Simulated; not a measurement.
Here is a calculation.

File input.yaml:

```yaml
crystal:
  lattice:
    - [5.1487, 0.0, 0.0]
    - [0.0, 5.2023, 0.0]
    - [-0.8477618041, 0.0, 5.2551587544]
  atoms:
    - { symbol: Zr, position: [0.2762, 0.4603, 0.709] }
    - { symbol: Zr, position: [0.7238, 0.9603, 0.791] }
    - { symbol: Zr, position: [0.7238, 0.5397, 0.291] }
    - { symbol: Zr, position: [0.2762, 0.0397, 0.209] }
    - { symbol: O, position: [0.0694, 0.1685, 0.8463] }
    - { symbol: O, position: [0.9306, 0.6685, 0.6537] }
    - { symbol: O, position: [0.9306, 0.8315, 0.1537] }
    - { symbol: O, position: [0.0694, 0.3315, 0.3463] }
    - { symbol: O, position: [0.449, 0.7441, 0.9792] }
    - { symbol: O, position: [0.551, 0.2441, 0.5208] }
    - { symbol: O, position: [0.551, 0.2559, 0.0208] }
    - { symbol: O, position: [0.449, 0.7559, 0.4792] }
hamiltonian:
  xc: revpbe
  pseudopotentials: { kind: paw }
kpoints:
  mp_grid: { grid: [5, 5, 5] }
  band_path:
    path:
      - [[0.0, 0.0, 0.0], [0.0, 0.0, 0.5], [-0.433986103, 0.0, 0.5714582014], [-0.5, 0.0, 0.5], [-0.5, 0.5, 0.5], [-0.566013897, 0.5, 0.4285417986], [-0.5, 0.5, 0.0], [-0.5, 0.0, 0.0], [-0.566013897, 0.0, 0.4285417986]]
      - [[-0.433986103, 0.5, 0.5714582014], [0.0, 0.5, 0.5], [0.0, 0.5, 0.0]]
      - [[0.0, 0.0, 0.5], [0.0, 0.5, 0.5]]
    npoints: 10
scf:
  occupations: { method: fermi_dirac, width: 0.05 }
  n_extra_bands: 30
output:
  forces: true
  stress: true
  eigenvalues: true
  fatbands: false
```

Potentials or basis: built-in PAW.

Run with:

```sh
$ dft run input.yaml --threads 4 --pin off --max-ram 11264MiB --backend cpu --events-out ev --progress --plain --runs-dir out
```

(1) Estimate the band gap on the k mesh.

(2) Estimate the band gap along the path.

(3) Predict the pressure.

## Answers

(1) 3.73 eV, indirect (least direct gap 3.79 eV).

(2) 3.71 eV, indirect (least direct gap 3.76 eV).

(3) 8.1 GPa.

Caveat: the pressure holds a Pulay correction of +0.6 GPa for the finite cutoff; the PAW data sets come from PBE, with cores solved anew for the run's functional, which leaves a small shift of forces and pressure.

**Experimental background.**

“The Role of Oxygen Vacancies in Phase Transition and the Optical Absorption Properties within Nanocrystalline ZrO2”, 2024, pmc:11173411 quotes, for a bulk crystal of ZrO2: band gap 5.83 eV (direct).

A measured gap of ZrO2 is 5.83 eV (direct; quoted in “The Role of Oxygen Vacancies in Phase Transition and the Optical Absorption Properties within Nanocrystalline ZrO2”, 2024, pmc:11173411); the calculated 3.71 eV misses it by -2.12 eV. Spin-orbit coupling on Zr is left out. The value is that of revPBE, without temperature or zero-point motion. Semilocal functionals fall short of measured gaps as a rule.

Time and hardware: the revPBE band structure behind this (12 atoms in its input) took 23 s of wall time on 4 threads of Intel Xeon at 2.7 GHz, with a peak memory of 0.91 GiB. The host was shared, and the program was a development build.
